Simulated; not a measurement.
**What moves the field gradients of Te4Mo3?**

Cell of run 1: a refined structure from the COD.

Space group R-3:H (No. 148); a = 10.1790, c = 11.6740 Å, γ = 120.00°.

```csv
site,Wyckoff,site symmetry,x,y,z
Te1,6c,3.,0.0000,0.0000,0.2911
Te3,18f,1,0.2971,0.3353,0.5803
Mo,18f,1,0.5230,0.3507,0.4322
```

One atom of each set is listed; the run and its k-mesh use a cell of 14 atoms with edges of 7.05, 7.05, 7.05 Å.

Relaxed positions (PBE, cell held):

Te1 (0.0000, 0.0000, 0.2928)
Te3 (0.2954, 0.3331, 0.5806)
Mo (0.5243, 0.3514, 0.4319)

All runs are DFT with the program (plane waves and PAW, scalar-relativistic unless spin–orbit coupling is named, Γ-centred meshes, Fermi–Dirac smearing where given) in this cell.

Run 1: PBE, gradients read without the response of the cores, atoms as given; 420 eV, 5×5×5 k-points, smearing 0.05 eV.
Run 2: PBE, gradients read without the response of the cores, atoms relaxed; 420 eV, 5×5×5 k-points, smearing 0.05 eV.
Run 3: r2SCAN, gradients read without the response of the cores, at the relaxed atoms; 500 eV, 5×5×5 k-points, smearing 0.05 eV.

```
run  Te1 V_zz (η)  Te3 V_zz (η)  Mo V_zz (η)
  1  -8.83 (0.00)  10.70 (0.78)  3.41 (0.27)
```

The results of the other runs, out of order. V_zz in 10²¹ V/m².

| result | Te1 V_zz (η) | Te3 V_zz (η) | Mo V_zz (η) |
| --- | --- | --- | --- |
| A | -8.14 (0.00) | 11.79 (0.76) | 3.48 (0.25) |
| B | -7.88 (0.00) | 11.21 (0.78) | 3.45 (0.32) |

Q: Which result belongs to which run?

A: A is run 3, B is run 2. Taken one at a time, the positions of the atoms (as given or relaxed) move the tensors on these sites by up to 0.95 (largest principal value of the change, on Te1), the functional (r2SCAN with its higher cutoff) by 0.66 (Te3). Without a gap such differences can lie within the error of the k-mesh, so this order isn't firm.

Without spin–orbit coupling the gradients at and beside Te can be off by some per cent, at some sites by more. In runs 1, 2, 3 there is no gap above 0.1 eV, so the gradients can move by 10 % or more with the k-mesh. In run 3 the atoms aren't at the calculated equilibrium (largest force 0.28 eV/Å).

Run times: 3 timed runs behind this (inputs of 14 atoms) took 24 to 89 s of wall time each, on one thread of AMD EPYC 9R45 (Zen 5). Launch command: `dft run input.yaml --threads 1 --pin off --max-ram 3072MiB --backend cpu --events-out ev --progress --plain --runs-dir out`. The hosts were shared, and the program was a development build.
